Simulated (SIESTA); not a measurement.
# MnAu in SIESTA: convergence with real-space mesh cutoff

Input of the first run (real-space mesh cutoff 100 Ry); the others differ in this setting and in those tied to it:

Contents of MnAu.fdf:

```
SystemName                      MnAu
SystemLabel                     MnAu
NumberOfSpecies                 2
NumberOfAtoms                   2
%block ChemicalSpeciesLabel
  1  79 Au
  2  25 Mn
%endblock ChemicalSpeciesLabel

LatticeConstant                 1.0 Ang
%block LatticeVectors
     3.2077580700     0.0000000000     0.0000000000
     0.0000000000     3.2077580700     0.0000000000
     0.0000000000     0.0000000000     3.2077580700
%endblock LatticeVectors
AtomicCoordinatesFormat         Fractional
%block AtomicCoordinatesAndAtomicSpecies
    -0.0006420000    -0.0036180000    -0.0215510000  1  Au
     0.5004550000     0.5144430000     0.4986280000  2  Mn
%endblock AtomicCoordinatesAndAtomicSpecies

%block kgrid.MonkhorstPack
    6   0   0  0.0
    0   6   0  0.0
    0   0   6  0.0
%endblock kgrid.MonkhorstPack
XC.Functional                   LDA
XC.Authors                      PW92
PAO.BasisSize                   DZP
PAO.EnergyShift                 0.003 Ry
Mesh.Cutoff                     100 Ry
Spin                            polarized
%block DM.InitSpin
    1   0.000
    2   4.000
%endblock DM.InitSpin
OccupationFunction              FD
ElectronicTemperature           0.05 eV
MaxSCFIterations                200
SCF.MustConverge                false
SCF.Mixer.Method                Pulay
SCF.Mixer.Weight                0.1
SCF.Mixer.History               10
SCF.DM.Tolerance                5.0e-05
SCF.H.Tolerance                 1.0e-03 eV
WriteForces                     true
Charge.Mulliken                 end
%block PAO.Basis
  Au 5
  n=5 0 2
    2.662 0.000
  n=6 0 2
    6.913 0.000
  n=5 1 2
    3.170 0.000
  n=6 1 1
    6.913
  n=5 2 2
    5.447 0.000
  Mn 5
  n=3 0 2
    2.743 0.000
  n=4 0 2
    7.580 0.000
  n=3 1 2
    3.076 0.000
  n=4 1 1
    7.580
  n=3 2 2
    5.088 0.000
%endblock PAO.Basis
```

Potentials or basis: PseudoDojo 0.4 standard (LDA files), DZP (energy shift 0.003 Ry; two zetas on semicore shells).

Launch:

```bash
$ siesta < MnAu.fdf > MnAu.out 2>&1
```

The cell isn't the ideal one: atoms moved at random, drawn with an rms of 0.05 Å.

The cell comes from a database or a generator and needn't be the stable form of this composition.

Hardware: 1 thread of Arm Neoverse V1, on a shared host.

| real-space mesh cutoff | energy less the tightest run, at zero smearing (meV/atom) | pressure (GPa) | largest force (eV/Å) | SCF cycles | CPU time (s) | peak memory (GiB) |
| --- | --- | --- | --- | --- | --- | --- |
| 100 Ry | -1.13 | -10.29 | 0.354 | 15 | 21 | 0.16 |
| 150 Ry | -0.14 | -10.20 | 0.341 | 15 | 23 | 0.16 |
| 200 Ry | 0.01 | -10.41 | 0.336 | 15 | 27 | 0.17 |
| 300 Ry | -0.01 | -10.29 | 0.336 | 15 | 33 | 0.19 |
| 400 Ry | -0.02 | -10.32 | 0.335 | 15 | 38 | 0.2 |
| 500 Ry | -0.05 | -10.31 | 0.339 | 14 | 49 | 0.23 |
| 700 Ry | -0.01 | -10.32 | 0.336 | 15 | 65 | 0.27 |
| 900 Ry | 0.00 | -10.33 | 0.335 | 15 | 81 | 0.31 |
| 1200 Ry | 0.00 | -10.31 | 0.335 | 15 | 130 | 0.42 |

Against the tightest run, the energy stays within 1 meV/atom from 150 Ry on; the pressure stays within 0.1 GPa from 200 Ry on; the largest force stays within 0.005 eV/Å from 200 Ry on. Values are those asked for, which the program may round to a finer grid. The tightest run that finished is the yardstick and may itself not be fully converged.

Caveat, for the tightest run too: short orbitals over semicore shells can move pressures by several GPa; the basis of atomic orbitals isn't converged, which shifts pressures, moduli and gaps. The run has no spin-orbit coupling, so splittings on Au are missing.
